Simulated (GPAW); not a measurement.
Crystal: CSO.

```
S O C
1.0
     3.29399    1.90179    2.02352
    -3.29399    1.90179    2.02352
     0.00000   -3.80357    2.02352
S O C
1 1 1
Cartesian
  0.0000 0.0000 3.2842
  0.0000 0.0000 6.0189
  0.0000 0.0000 4.8425
```

The cell comes from a database or a generator and needn't be the stable form of this composition.

Base run:

| Quantity | Value |
| --- | --- |
| Program | GPAW 26.7.0 |
| Functional | PBEsol |
| Potentials or basis | PAW data sets generated in the run's folder for this functional |
| Cutoff | 600 eV |
| Basis | pw |
| k mesh | 5 × 5 × 5 |
| Occupations | fermi-dirac, width 0.05 eV |
| Spin | no spin polarisation |

Its results: band gap on the k mesh 4.95 eV, indirect (least direct gap 5.07 eV); pressure -1.7 GPa; largest force 0.851 eV/Å.

Problem. The run is repeated on the same cell with these changes: functional from PBEsol to r2SCAN; potentials or basis from PAW data sets generated in the run's folder for this functional to GPAW PAW data sets (gpaw-data 1.2.1); cutoff from 600 eV to 800 eV. What comes out?

Solution. Band gap on the k mesh 5.41 eV, indirect (least direct gap 5.52 eV); pressure -1.7 GPa; largest force 1.412 eV/Å.

Caveats: the cutoff is short for stress and forces, so pressures can be off by a GPa or more (some runs); an odd mesh through Γ misses points on the zone boundary, where band edges often lie (some runs); the PAW data sets were made with another functional, which shifts forces and pressure a little (some runs).

Wall-clock times with 3 atoms in the input: PBEsol single point, 8.9 s on one thread of Intel Xeon 6975P-C (Granite Rapids); r2SCAN band structure, 5.8 min on one thread of Arm Neoverse V2. Each time covers all that its run computed. The hosts were shared with other jobs.
